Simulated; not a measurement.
## Energy landscape near a YB2 structure

These are results of an electronic-structure code, DFT PBE, scalar-relativistic, plane waves, PAW, not measurements.

Cutoff 420 eV; k points 15×15×12 on the computed 3-atom cell (Γ-centred); Gaussian smearing, width 0.10 eV; no spin polarisation.

Reference cell:

```xyz
3
Lattice="3.3042 0.0000 0.0000 -1.6521 2.8615 0.0000 0.0000 0.0000 3.8465" Properties=species:S:1:pos:R:3 pbc="T T T"
Y     0.0000    0.0000    0.0000
B     0.0000    1.9077    1.9233
B     1.6521    0.9538    1.9233
```

Each variant moves atoms of this cell by the vectors given, if any (Å), and then applies a symmetric strain (tensor components, Cartesian axes). The reference cell isn't relaxed at this level. Energies are per atom at zero smearing, counted from the lowest variant. Pressure is positive in compression.

1. strain (xx yy zz yz xz xy, %) 0.84 0.84 -8.16 0.00 0.00 0.00
2. strain (xx yy zz yz xz xy, %) 1.41 1.41 -0.09 0.00 0.00 0.00
3. strain (xx yy zz yz xz xy, %) -0.50 -0.50 2.50 0.00 0.00 0.00
4. strain (xx yy zz yz xz xy, %) -1.07 -1.07 0.43 0.00 0.00 0.00

| result | ΔE (meV/atom) | P (GPa) |
| --- | --- | --- |
| A | 6.3 | -4.58 |
| B | 0.0 | 2.50 |
| C | 93.5 | 13.02 |
| D | 3.3 | -2.65 |

Which variant gave which result?

A is 2, B is 4, C is 1, D is 3. The pressure falls as the cell grows: from the smallest volume to the largest the variants are 1, 4, 3, 2.

Timing: 4 timed runs behind this (PBE single point; inputs of 3 atoms) needed 2.8 to 4.4 s of wall time each, on one thread (processor not recorded). The program was a development build.
